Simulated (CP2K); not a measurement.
Runs of CP2K 2026.2 on NiI2. Symmetry: R-3m, No. 166, trigonal system. Conventional cell: a = 3.892 Å, b = 3.892 Å, c = 19.634 Å, α = 90.00°, β = 90.00°, γ = 120.00°. Around I (site symmetry 3m) lie 3 Ni at 2.78 Å. Ni (site symmetry -3m) is surrounded by 6 I at 2.78 Å. 

```csv
task,level,potentials or basis,smearing,MIXING METHOD,MIXING ALPHA,NBUFFER,NGRIDS,points a segment of the path (NPOINTS),pressure (GPa),moment (μB),largest force (eV/Å)
band structure,PBE,"POTENTIAL_UZH I GTH-PBE-q7, Ni GTH-PBE-q18; TZVP-MOLOPT-PBE-GTH basis",fermi-dirac 0.0259 eV,BROYDEN_MIXING,0.2,10,5,8,1.0,2.00,0.67
single point,PBE,"POTENTIAL_UZH I GTH-PBE-q7; GTH_POTENTIALS Ni GTH-PBE-q18; TZVP-MOLOPT-PBE-GTH, TZVP-MOLOPT-SR-GTH basis",fermi-dirac 0.05 eV,PULAY_MIXING,0.4,6,4,-,0.9,1.99,0.71
band structure,LDA,"GTH_POTENTIALS I GTH-PADE-q7, Ni GTH-PADE-q18; TZVP-MOLOPT-PBE-GTH basis",fermi-dirac 0.01 eV,BROYDEN_MIXING,0.2,10,4,6,-6.4,1.92,(a)
single point,PBE,"POTENTIAL_UZH I GTH-PBE-q7; GTH_POTENTIALS Ni GTH-PBE-q18; TZVP-MOLOPT-PBE-GTH, TZVP-MOLOPT-SR-GTH basis",fermi-dirac 0.05 eV,PULAY_MIXING,0.4,6,5,-,0.9,1.99,0.71
```

Alike in all rows: spin collinear, ferromagnetic start; cell as given; k mesh 8 × 8 × 8.

Estimate the missing entries.

(a) 1.22.

Caveats: the basis of atomic orbitals isn't converged, which shifts pressures, moduli and gaps; forces of over 1 eV/Å show positions far from the minimum, so gaps and moduli don't describe the material at rest (some runs).

Wall time of the runs with 3 atoms in the input: PBE single point (2 runs), 4.5 to 5.1 min each on one thread of Arm Neoverse V2; PBE band structure, 8.6 min on 2 threads of Intel Xeon Platinum 8375C (Ice Lake); LDA band structure, 17 min on 2 threads of Intel Xeon Platinum 8375C (Ice Lake). The times give a sense of scale, and aren't a controlled comparison. The hosts were shared with other jobs, which can slow a run.
